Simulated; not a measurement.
Input file:

```yaml
crystal:
  lattice:
    - [0.0, 2.101, 2.101]
    - [2.101, 0.0, 2.101]
    - [2.101, 2.101, 0.0]
  atoms:
    - { symbol: Ti, position: [0.75, 0.75, 0.75] }
    - { symbol: B, position: [0.0, 0.0, 0.0] }
basis:
  ecutwfc: 420
kpoints:
  mp_grid: { grid: [8, 8, 8] }
hamiltonian:
  xc: pbe
scf:
  occupations: { method: gaussian, width: 0.1 }
output:
  forces: true
  stress: true
  eigenvalues: true
relax:
  adjacent_minimum: "off"
  f_tol: 0.05
  max_steps: 80
  cell: { stress_tol: 0.5 }
```

Run as
```bash
dft run input.yaml --threads 1 --pin off --max-ram 2560MiB --backend cpu --events-out ev --progress --plain --runs-dir out
```

Level of theory: DFT PBE, scalar-relativistic, plane waves, PAW.

From the run's log, abridged (final results; tables in files aren't shown):

```
SCF 10 converged in 7 iterations: F = -2654.166467 eV  dr2 = 6.46e-16
SCF converged after 7 iterations
Free energy (F): -2654.166467 eV
Harris-Foulkes:  -2654.166467 eV  (|F-HF|=9.09e-13)
Internal energy: -2654.154750 eV  (E = F + TS)
E sigma→0 (E₀):  -2654.160609 eV
Entropy (-TS):   -0.011717 eV (-5.859 meV/atom)
Fermi energy:    8.192127 eV
--- Per-component energies (eV) ---
  E_band       = -200.014180
  E_kinetic    = 317.148975
  E_local      = -1066.029888  (includes V_loc(G=0)·N_el)
  E_nonlocal   = 21.748045
  E_hartree    = 429.281358
  E_xc         = -127.872135
  E_vxc        = -157.734417  (∫ρ·V_xc dr)
  E_paw        = -1126.279616  (= ΣΔE_a)
  E_vpaw       = -173.709737  (= ΣTr[D̂ρ^β])
  E_aug_tail   = 0.000128  (compensation charges beyond the density's cutoff)
  E_ewald      = -1102.151617
  E_smearing   = -0.011717  (= −TS)
--- Forces (eV/Å), atoms counted from 1 ---
  atom   1  Ti     0.00000000     0.00000000     0.00000000
  atom   2  B      0.00000000     0.00000000     0.00000000
--- Stress (GPa, compression-positive) ---
       -0.003282       0.000000       0.000000
        0.000000      -0.003282       0.000000
        0.000000       0.000000      -0.003282
  P = ⅓ Tr σ = -0.0033 GPa (-0.033 kbar)
--- Band table (eV; the first three rows and the last of 29) ---
  k-point 0: bands = ["-47.9053", "-24.1316", "-24.1316", "-24.1316", "0.5071", "7.2474", "7.2474", "7.2474", "10.3844", "10.3844", "16.3300", "16.6224"]
  k-point 1: bands = ["-47.9035", "-24.1501", "-24.1345", "-24.1345", "0.7609", "7.0468", "7.3458", "7.3458", "10.3228", "10.3228", "15.7219", "16.4248"]
  k-point 2: bands = ["-47.8992", "-24.1945", "-24.1414", "-24.1414", "1.4522", "6.5977", "7.5451", "7.5451", "10.3071", "10.3071", "13.9250", "15.8282"]
  k-point 28: bands = ["-47.8890", "-24.2213", "-24.2094", "-24.1814", "3.5466", "6.2804", "7.8306", "8.6924", "9.1585", "10.5019", "11.4866", "12.3552"]
--- Relaxed structure (8 steps of the walk, 8 accepted, 2 SCFs on fresh bases) ---
  F+E_penalty+E_count = -2654.16646736 eV   max|allowed force component| = 2.290e-16 eV/Å   (the final SCF, on the basis selected at the relaxed cell)
  cell:  # Å, volume = 30.4993 Å³
    - [0.0, 2.47981902, 2.47981902]
    - [2.47981902, 0.0, 2.47981902]
    - [2.47981902, 2.47981902, 0.0]
  atoms:
    - { symbol: Ti, position: [0.74999999, 0.74999999, 0.74999999] }
    - { symbol: B, position: [0.0, 0.0, 0.0] }
```

The relaxation met its thresholds.

The k mesh is coarse.